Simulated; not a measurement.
A (112) slab of NbAs (I4_1md (No. 109)), 10 planes, outer planes Nb (top) and As (bottom), with 20 atoms (Nb10As10) in a surface cell of A = 30.575 Å², as cut from the bulk:

```xyz
20
Lattice="4.8639 0.0000 0.0000 0.0000 6.2860 0.0000 0.0000 0.0000 24.3358" Properties=species:S:1:pos:R:3 pbc="T T T"
As    2.4320    5.4389    7.5000
As    3.6479    2.2959    7.5000
Nb    0.0000    4.5678    7.8655
Nb    1.2160    1.4248    7.8655
As    0.0000    0.0937    9.7426
As    1.2160    3.2368    9.7426
Nb    2.4320    5.5087   10.1081
Nb    3.6479    2.3656   10.1081
As    2.4320    1.0346   11.9852
As    3.6479    4.1776   11.9852
Nb    0.0000    0.1635   12.3506
Nb    1.2160    3.3065   12.3506
As    0.0000    1.9755   14.2277
As    1.2160    5.1185   14.2277
Nb    2.4320    1.1044   14.5932
Nb    3.6479    4.2474   14.5932
As    2.4320    2.9164   16.4703
As    3.6479    6.0594   16.4703
Nb    0.0000    2.0453   16.8358
Nb    1.2160    5.1883   16.8358
```

All numbers below come from DFT PBEsol, scalar-relativistic, plane waves, PAW. Settings: cutoff 420 eV, Γ-centred mesh 7×6×1 on the computed 20-atom cell, Gaussian smearing of 0.10 eV; no spin polarisation. The cell repeats along c with a dipole correction in the vacuum.

Against the same 20 atoms in the bulk, the slab as cut lies 8.783 eV higher and the relaxed slab 7.971 eV higher.

Q: Work out the surface energy before and after relaxation.

A: The slab has two faces, so γ = (E_slab − N·E_bulk)/(2A), the mean of both. As cut: 8.783/(2 × 30.575) = 0.1436 eV/Å², and 1 eV/Å² = 16.02 J/m², so γ = 2.30 J/m². Relaxed: 7.971/(2 × 30.575) = 0.1304 eV/Å² = 2.09 J/m². Relaxation recovers 9 % of the cost of cutting.

Q: What is the ideal work of this cut, per area?

A: Griffith's ideal work is 2γ: 4.60 J/m² if the new faces stay rigid, 4.18 J/m² if they relax. Other cuts parallel to this plane can cost less. One thickness was run, 10 planes, so γ can still shift with it.

Wall-clock times, where recorded: PBEsol single point (2 runs, 4 to 20 atoms), 7.3 to 93 s each on 2 to 4 threads; PBEsol relaxation (20 atoms), 7.7 min on 2 threads. They ran on Intel Xeon 6975P-C (Granite Rapids). Launch command of the longest: `dft run input.yaml --threads 2 --pin off --max-ram 5120MiB --backend cpu --events-out ev --progress --plain --runs-dir out`. Each time covers all that its run computed. The hosts were shared with other jobs. The program was a development build.
